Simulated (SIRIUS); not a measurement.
Input of a SIRIUS 7.12.0 run:

Contents of run.py:

```python
import json, subprocess
import numpy as np
from ase import Atoms
from ase.io import read
from ase.calculators.calculator import Calculator, all_changes
from ase.units import Bohr, Hartree, GPa
from ase.calculators.mixing import SumCalculator
from dftd3.ase import DFTD3
from ase.optimize import BFGS
from ase.filters import FrechetCellFilter

class Sirius(Calculator):
    """Writes sirius.json, runs sirius.scf and reads out.json."""
    implemented_properties = ["energy", "free_energy", "forces", "stress", "magmom"]

    def __init__(self, config, files):
        super().__init__()
        self.config, self.files, self.calls = config, files, 0

    def calculate(self, atoms=None, properties=["energy"], system_changes=all_changes):
        super().calculate(atoms, properties, system_changes)
        symbols = atoms.get_chemical_symbols()
        types = list(dict.fromkeys(symbols))
        order = [i for t in types for i, s in enumerate(symbols) if s == t]
        frac = atoms.get_scaled_positions(wrap=False)
        m = atoms.get_initial_magnetic_moments()
        m = m if m.ndim == 2 else np.c_[0 * m, 0 * m, m]
        spin = self.config["parameters"]["num_mag_dims"] > 0
        rows = {t: [list(frac[i]) + (list(m[i]) if spin else []) for i in order if symbols[i] == t] for t in types}
        cell = {"lattice_vectors": (atoms.cell[:] / Bohr).tolist(), "atom_types": types, "atom_files": self.files, "atoms": rows}
        json.dump({**self.config, "unit_cell": cell}, open("sirius.json", "w"), indent=1)
        self.calls += 1
        with open(f"sirius_{self.calls:03d}.out", "w") as log:
            subprocess.run(["sirius.scf", "--input=sirius.json", "--output=out.json"], stdout=log, stderr=subprocess.STDOUT, check=True)
        gs = json.load(open("out.json"))["ground_state"]
        if not gs["converged"]:
            raise RuntimeError("SCF did not converge")
        self.results = {"energy": gs["energy"]["free"] * Hartree, "free_energy": gs["energy"]["free"] * Hartree}
        if "forces" in gs:
            f = np.zeros((len(atoms), 3))
            f[order] = np.array(gs["forces"]) * Hartree / Bohr
            self.results["forces"] = f
        if "stress" in gs:
            s = np.array(gs["stress"]) * Hartree / Bohr**3
            self.results["stress"] = s.flat[[0, 4, 8, 5, 2, 1]]
        if spin:
            self.results["magmom"] = gs["magnetisation"]["total"][2]

atoms = read("Nb.xyz")

config = {
    "control": {
        "processing_unit": 'cpu',
        "verbosity": 1,
        "print_forces": True,
        "print_stress": True,
    },
    "parameters": {
        "electronic_structure_method": 'pseudopotential',
        "xc_functionals": ['XC_GGA_X_RPBE', 'XC_GGA_C_PBE'],
        "gk_cutoff": 9.1,
        "pw_cutoff": 18.2,
        "ngridk": [8, 8, 8],
        "shiftk": [0, 0, 0],
        "smearing": 'fermi_dirac',
        "smearing_width": 0.0018374661,
        "num_bands": 13,
        "num_mag_dims": 0,
        "num_dft_iter": 100,
        "energy_tol": 1e-08,
        "density_tol": 1e-06,
    },
    "iterative_solver": {
        "type": 'davidson',
        "min_tolerance": 1e-10,
    },
    "mixer": {
        "type": 'anderson',
        "beta": 0.7,
        "max_history": 8,
    },
    "settings": {
        "tol_ne": 1e-10,
        "pseudo_grid_cutoff": 6.5,
    },
}
dft = Sirius(config, {'Nb': 'Nb.json'})
atoms.calc = SumCalculator([dft, DFTD3(method="rpbe", damping="d3bj")])
results = {"symbols": atoms.get_chemical_symbols(), "cell": atoms.cell[:].tolist(), "frac": atoms.get_scaled_positions(wrap=False).tolist(), "steps": []}

def note():
    results["steps"].append({"energy": atoms.get_potential_energy(), "cell": atoms.cell[:].tolist(), "positions": atoms.positions.tolist(),
                             "forces": atoms.get_forces().tolist(), "stress": atoms.get_stress().tolist()})
    json.dump(results, open("results.json", "w"))

opt = BFGS(FrechetCellFilter(atoms, scalar_pressure=0.0 * GPa))
opt.attach(note)
results["converged"] = bool(opt.run(fmax=0.02, steps=30))
print("converged:", results["converged"])
print("cell parameters:", atoms.cell.cellpar().round(5))
print("volume per atom (A^3):", round(atoms.get_volume() / len(atoms), 4))
print(atoms.get_scaled_positions().round(6))
json.dump(results, open("results.json", "w"))
```

File Nb.xyz:

```xyz
1
Lattice="-1.6639500000 1.6639500000 1.6639500000 1.6639500000 -1.6639500000 1.6639500000 1.6639500000 1.6639500000 -1.6639500000" Properties=species:S:1:pos:R:3 pbc="T T T"
Nb     0.0000000000      0.0000000000      0.0000000000
```

Potentials or basis: PseudoDojo 0.4.1 PBE standard (scalar relativistic).

Run with:

```console
$ upf_to_json Nb.upf
$ OMP_NUM_THREADS=1 python run.py
```

(1) Estimate the dispersion energy per atom.

(2) What does it give for the relaxed volume?

(3) Predict the space group after relaxing (to 0.05 Å).

## Answers

(1) -5.708 eV.

(2) 14.57 Å³/atom.

(3) Im-3m (No. 229).

Caveat: the volume moved by over 15 %; the potentials were made for another functional, which shifts forces and pressure; pairwise dispersion overbinds metals, which lowers pressure and volume.

Timing: the RPBE+D3(BJ) cell relaxation behind this needed 34 s on one thread of Intel Xeon Platinum 8488C (Sapphire Rapids). The host was shared, so the time is rough.
